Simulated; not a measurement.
## YCu: convergence with n extra bands

Input of the first run (n extra bands 1); the others differ in this setting and in those tied to it:

The input input.yaml:

```yaml
crystal:
  lattice:
    - [3.45811539, 0.0, 0.0]
    - [0.0, 3.45811539, 0.0]
    - [0.0, 0.0, 3.45811539]
  atoms:
    - { symbol: "Y", position: [0.008162, -0.008025, 0.014955] }
    - { symbol: Cu, position: [0.504432, 0.509776, 0.490623] }
hamiltonian:
  xc: pbe
  pseudopotentials: { kind: nc }
kpoints:
  mp_grid: { grid: [6, 6, 6] }
scf:
  occupations: { method: fermi_dirac, width: 0.1 }
  n_extra_bands: 1
output:
  forces: true
  stress: true
  eigenvalues: true
```

Potentials or basis: NC.

The run is started by

```console
$ dft run input.yaml --threads 2 --pin off --max-ram 5632MiB --backend cpu --events-out ev --progress --plain --runs-dir out
```

The cell isn't the ideal one: atoms moved at random, drawn with an rms of 0.05 Å.

The cell comes from a database or a generator and needn't be the stable form of this composition.

Hardware: 2 threads of Intel(R) Xeon(R) Processor @ 2.50GHz (Skylake/Cascade Lake), with other jobs on the host.

```
n extra bands  energy less the tightest run, at zero smearing (meV/atom)  SCF cycles  CPU time (s)  peak memory (GiB)
            1                                                       0.00          12            89                0.5
            2                                                       0.00          12            82               0.49
            4                                                       0.00          12            84               0.51
            8                                                       0.00          12            97               0.55
           16                                                       0.00          12           110               0.61
           32                                                       0.00          12           160               0.75
```

Against the tightest run, the energy stays within 1 meV/atom from 1 on. The tightest run that finished is the yardstick and may itself not be fully converged.
